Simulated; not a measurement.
## AlCl3 (C2/m) at 2 levels of theory

One geometry, relaxed with PBE; plane waves with PAW potentials, scalar-relativistic. No spin polarisation. Gaps are the least over mesh and band path; pressure is positive in compression.

```yaml
crystal:
  lattice:
    - [3.01449, -5.22055, 0.00411]
    - [3.01449, 5.22055, 0.00411]
    - [-1.95465, 0.00000, 6.77647]
  atoms:
    - { symbol: Al, position: [0.83335, 0.16665, 0.00000] }
    - { symbol: Al, position: [0.16665, 0.83335, 0.00000] }
    - { symbol: Cl, position: [0.07318, 0.43632, 0.80261] }
    - { symbol: Cl, position: [0.56368, 0.92682, 0.19739] }
    - { symbol: Cl, position: [0.92682, 0.56368, 0.19739] }
    - { symbol: Cl, position: [0.43632, 0.07318, 0.80261] }
    - { symbol: Cl, position: [0.20055, 0.20055, 0.19749] }
    - { symbol: Cl, position: [0.79945, 0.79945, 0.80251] }
```

```csv
level,cutoff (eV),k mesh,gap (eV),pressure (GPa)
PBE,420,6×6×4,5.29,0.0
```

**Question.** What comes out on the same cell with LDA?

**Answer.**
| level | cutoff (eV) | k mesh | gap (eV) | pressure (GPa) |
| --- | --- | --- | --- | --- |
| LDA | 420 | 6×6×4 | 5.02 | -3.0 |

The cell holds layers, chains or molecules and no dispersion correction was added, so their binding is poorly described.

It was relaxed from a cell as deposited in COD.

Wall time of the runs with 8 atoms in the input, where recorded: PBE cell relaxation, 88 s; LDA single point, 4.3 min; PBE single point, 4.3 min. They ran on one thread of Intel Xeon at 2.5 GHz (Skylake/Cascade Lake). The times give a sense of scale, and aren't a controlled comparison. The hosts were shared with other jobs. The program was a development build.
